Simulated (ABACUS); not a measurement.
Runs of ABACUS 3.10.1 on SiC (Moissanite 3C). It takes space group F-43m (No. 216, cubic). The conventional cell has a = 4.358 Å, b = 4.358 Å, c = 4.358 Å, α = 90.00°, β = 90.00°, γ = 90.00°. Around Si (site symmetry -43m) lie 4 C at 1.89 Å. C (site symmetry -43m) has 4 Si at 1.89 Å as nearest neighbours. 

```tsv
task	level	potentials or basis	k mesh	cutoff (eV)	radial cutoff of the potentials (pseudo_rcut)	SCF threshold on the density	eigensolver	symmetry key	threshold of the eigensolver	gap on the mesh (eV)	pressure (GPa)
single point	PBEsol	SPMS ONCV 1.0 PBE, DZP LCAO (the cutoffs set its grid)	9 × 9 × 9	1361	10 bohr	1e-07	genelpa	1	-	1.38	(a)
single point	PBE	PseudoDojo NC SR 0.4.1 PBE standard, TZDP LCAO (the cutoffs set its grid)	10 × 10 × 10	1361	10 bohr	1e-07	genelpa	1	-	1.38	3.5
single point	BP86	SPMS ONCV 1.0 PBE, plane waves	8 × 8 × 8	1116	10 bohr	1e-08	dav	1	-	1.46	4.9
single point	RPBE	PseudoDojo NC SR 0.4.1 PBE standard, plane waves	8 × 8 × 8	1116	10 bohr	1e-08	dav	1	-	1.42	4.1
single point	PW91	PseudoDojo NC SR 0.5 PBE stringent, plane waves	8 × 8 × 8	1116	7 bohr	1e-08	dav	1	-	(b)	3.6
```

Alike in all rows: no spin polarisation; cell as given; smearing fermi-dirac 0.05 eV.

Problem. Fill in the values left out.

Solution. (a) 4.8; (b) 1.40.

Caveats: the potentials were made for another functional, which shifts forces and pressure (some runs); the atomic orbitals were generated for these runs and aren't a published set (some runs); the basis of atomic orbitals isn't converged, which shifts pressures, moduli and gaps (some runs); an odd mesh through Γ misses points on the zone boundary, where band edges often lie (some runs).

Not every run made on this cell is shown here.

Wall times with 2 atoms in the input: PBEsol band structure, 3.3 s; PW91 band structure, 3.6 s; RPBE band structure, 5.1 s; BP86 band structure, 5.2 s; PBE single point, 9.2 s. They ran on 4 MPI ranks of various AMD EPYC and Intel Xeon processors. Launch command of the longest: `OMP_NUM_THREADS=1 mpirun -np 4 abacus > log`. This isn't a like-for-like benchmark. The hosts were shared with other jobs, which can slow a run.
